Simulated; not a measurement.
This script for a relaxation of cell and ions of RbCaH3, space group Pm-3m with the program through its Python package holds a mistake.

The script, `vcrelax_rbcah3.py`:
```python
"""Cell relaxation of RbCaH3."""

from pathlib import Path

import dft as az
from ase import Atoms
from ase.data import atomic_numbers
from ase.neighborlist import neighbor_list
import numpy as np
import spglib

def edges_and_angles(cell):
    cell = np.asarray(cell)
    a, b, c = np.linalg.norm(cell, axis=1)
    cosines = cell[1] @ cell[2] / (b * c), cell[0] @ cell[2] / (a * c), cell[0] @ cell[1] / (a * b)
    return (a, b, c, *np.degrees(np.arccos(cosines)))


def main() -> None:
    lattice = az.Lattice.of(
        (4.547, 0.0, 0.0),
        (0.0, 4.547, 0.0),
        (0.0, 0.0, 4.547),
    )
    sites = [
        ("Rb", (0.0, 0.0, 0.0)),
        ("Ca", (0.5, 0.5, 0.5)),
        ("H", (0.0, 0.5, 0.5)),
        ("H", (0.5, 0.0, 0.5)),
        ("H", (0.5, 0.5, 0.0)),
    ]
    system = az.Crystal(lattice=lattice)
    for symbol, position in sites:
        system = system.atom(symbol, position)

    # every cell quantity that the symmetry leaves free
    calculation = system.calculation()
    calculation = calculation.functional("lda")
    calculation = calculation.basis(41 * az.Ry)
    calculation = calculation.kpoints(4)
    calculation = calculation.occupations("fixed")
    calculation = calculation.relax(max_steps=30, cell=True)
    calculation = calculation.density()
    calculation = calculation.potential()
    calculation = calculation.electron_localization_function()
    calculation = calculation.output_files(volumetric_format="npy")
    steps = []


    def follow(event):
        if event["event"] != "relax_step":
            return
        row = event["data"]
        steps.append(row)
        print(f"step {row['step']:3d}  E = {row['lagrangian_ev']:.5f} eV  largest force component = {row['allowed_force_max_ev_ang']:.4f} eV/A  P = {row['pressure_gpa']:.3f} GPa")


    result = calculation.session().execute(on_event=follow)
    report = result.report

    first, last = steps[0], steps[-1]
    symbols = [site.symbol for site in result.lattice.sites]
    print(f"energy gained {first['lagrangian_ev'] - last['lagrangian_ev']:.4f} eV in {len(steps) - 1} steps")
    for label, vectors in (("before", first["cell_ang"]), ("after", result.lattice.cell_ang)):
        print(label, "a b c (A) {:.4f} {:.4f} {:.4f}  angles {:.2f} {:.2f} {:.2f}".format(*edges_and_angles(vectors)), f" V = {abs(np.linalg.det(vectors)):.3f} A^3")
    print("final stress xx yy zz (GPa, compression positive):", np.round(np.diag(report["stress_gpa"]), 3) + 0.0)

    fractions = [site.position_frac for site in result.lattice.sites]
    numbers = [atomic_numbers[s] for s in symbols]
    for tolerance in (1e-3, 1e-2, 1e-1):
        print(f"space group at {tolerance} A:", spglib.get_spacegroup((result.lattice.cell_ang, fractions, numbers), symprec=tolerance))

    final = Atoms(symbols, positions=last["positions_ang"], cell=result.lattice.cell_ang, pbc=True)
    i, j, d = neighbor_list("ijd", final, 4.5)
    print("neighbours within 1.2 times the shortest distance of each atom (A)")
    for atom in range(len(final)):
        near = [m for m in np.argsort(d) if i[m] == atom]
        shell = [m for m in near if d[m] < 1.2 * d[near[0]]]
        print(f"{symbols[atom]}{atom} ({len(shell)}):", ", ".join(f"{symbols[j[m]]} {d[m]:.3f}" for m in shell))

    print("relaxed fractional positions")
    for site in result.lattice.sites:
        print(f"  {site.symbol:2s}", " ".join(f"{v % 1:8.5f}" for v in np.round(site.position_frac, 5)))

    print("%-22s %14.5f eV" % ("F = E - TS", report["free_energy_ev"]))
    print("%-22s %14.5f eV" % ("E", report["internal_energy_ev"]))
    print("%-22s %14.5f eV" % ("Harris-Foulkes", report["harris_foulkes_ev"]))
    print("%-22s %14.5f eV" % ("Fermi level", report["fermi_energy_ev"]))

    folder = Path(result.write_results("fields"))
    print("densities in e/A^3, potentials in eV, ELF without unit")
    for name in sorted(p.name for p in folder.glob("*.npy")):
        field = np.load(folder / name)
        print(f"{name:16s} {str(field.shape):16s} min {field.min():10.4f}  mean {field.mean():10.4f}  max {field.max():10.4f}")

    print("energy terms (eV)")
    for term, value in report["components"].items():
        if abs(value) > 1e-9:
            print(f"  {term:26s} {value:16.5f}")


if __name__ == "__main__":
    main()
```

`python vcrelax_rbcah3.py` gives:
```text
Traceback (most recent call last):
  File "vcrelax_rbcah3.py", line 103, in <module>
    main()
    ~~~~^^
  File "vcrelax_rbcah3.py", line 58, in main
    result = calculation.session().execute(on_event=follow)
             ^^^^^^^^^^^^^^^^^^^^^^^^^^^^^
AttributeError: 'dft.Session' object has no attribute 'execute'
```

Why does it end like this?

The fault: a session has to be planned before it's executed. The change:

```diff
--- before
+++ after
@@ -57,3 +57,3 @@
 
-    result = calculation.session().execute(on_event=follow)
+    result = calculation.session().plan(threads=1).execute(on_event=follow)
     report = result.report
```

After the fix:

```console
$ python vcrelax_rbcah3.py
step   1  E = -4992.29142 eV  largest force component = 0.0000 eV/A  P = -2.403 GPa
step   2  E = -4992.36358 eV  largest force component = 0.0000 eV/A  P = -0.217 GPa
step   3  E = -4992.36402 eV  largest force component = 0.0000 eV/A  P = 0.033 GPa
step   4  E = -4992.36396 eV  largest force component = 0.0000 eV/A  P = 0.031 GPa
energy gained 0.0725 eV in 3 steps
before a b c (A) 4.5470 4.5470 4.5470  angles 90.00 90.00 90.00  V = 94.010 A^3
after a b c (A) 4.3964 4.3964 4.3964  angles 90.00 90.00 90.00  V = 84.976 A^3
final stress xx yy zz (GPa, compression positive): [0.031 0.031 0.031]
space group at 0.001 A: Pm-3m (221)
space group at 0.01 A: Pm-3m (221)
space group at 0.1 A: Pm-3m (221)
neighbours within 1.2 times the shortest distance of each atom (A)
Rb0 (12): H 3.109, H 3.109, H 3.109, H 3.109, H 3.109, H 3.109, H 3.109, H 3.109, H 3.109, H 3.109, H 3.109, H 3.109
Ca1 (6): H 2.198, H 2.198, H 2.198, H 2.198, H 2.198, H 2.198
H2 (2): Ca 2.198, Ca 2.198
H3 (2): Ca 2.198, Ca 2.198
H4 (2): Ca 2.198, Ca 2.198
relaxed fractional positions
  Rb  0.00000  0.00000  0.00000
  Ca  0.50000  0.50000  0.50000
  H   0.00000  0.50000  0.50000
  H   0.50000  0.00000  0.50000
  H   0.50000  0.50000  0.00000
F = E - TS                -4992.36396 eV
E                         -4992.36396 eV
Harris-Foulkes            -4992.36396 eV
Fermi level                   2.59398 eV
densities in e/A^3, potentials in eV, ELF without unit
elf.npy          (36, 36, 36)     min     0.0088  mean     0.3575  max     1.0000
rho.npy          (36, 36, 36)     min     0.0167  mean     0.2589  max     6.9636
v_es.npy         (36, 36, 36)     min  -169.6970  mean     1.5051  max     8.1868
v_tot.npy        (36, 36, 36)     min  -194.2159  mean    -7.0798  max     2.6682
energy terms (eV)
  e_band                           -245.76657
  e_kinetic                         510.75639
  e_local                         -1367.50232
  e_nonlocal                        248.33753
  e_hartree                         405.75880
  e_xc                             -291.10623
  e_vxc                            -341.40835
  e_paw                           -3341.14654
  e_vpaw                           -107.46698
  e_augmentation_tail                -0.00045
  e_ewald                         -1158.01557
  e_core_change                       0.55442
```

Reading the output:
- Absolute energies stand on the zero of these potentials, so only differences at equal settings mean something. A total without «per atom» is that of the cell as typed.
- Forces vanish by symmetry, so the ions can't move, and the end may be a saddle.
- The energy terms are those on the plane-wave grid, with the one-centre PAW part apart; e_band, e_vxc and e_vpaw aren't summands of the total.
- With fixed filling the reported Fermi level is the top filled level among the k-points of the SCF.
- An absolute Fermi energy rests on an arbitrary zero of the periodic potential and has no direct meaning.
- Energies along a relaxation are free energies. Rows at an unchanged volume are solved on a plane-wave basis chosen afresh for that cell, so the energy jumps there and such rows are no steps of the walk.
- Densities and potentials on the grid are those of the valence electrons, and inside the cores they hang on the potentials used.
- The starting cell is as deposited in a crystallographic database; the results hold for this polymorph, which needn't be the stable one.
- Levels are Kohn-Sham eigenvalues on this mesh, without spin-orbit coupling.
- Hardware and time: 6.2 s on 1 thread of Arm Neoverse V1 (shared host), peak memory 0.43 GiB.

(A comment or docstring line of the script was reworded after the run, the code is as it ran; lines on the test bed's own set-up are left out of the output.)
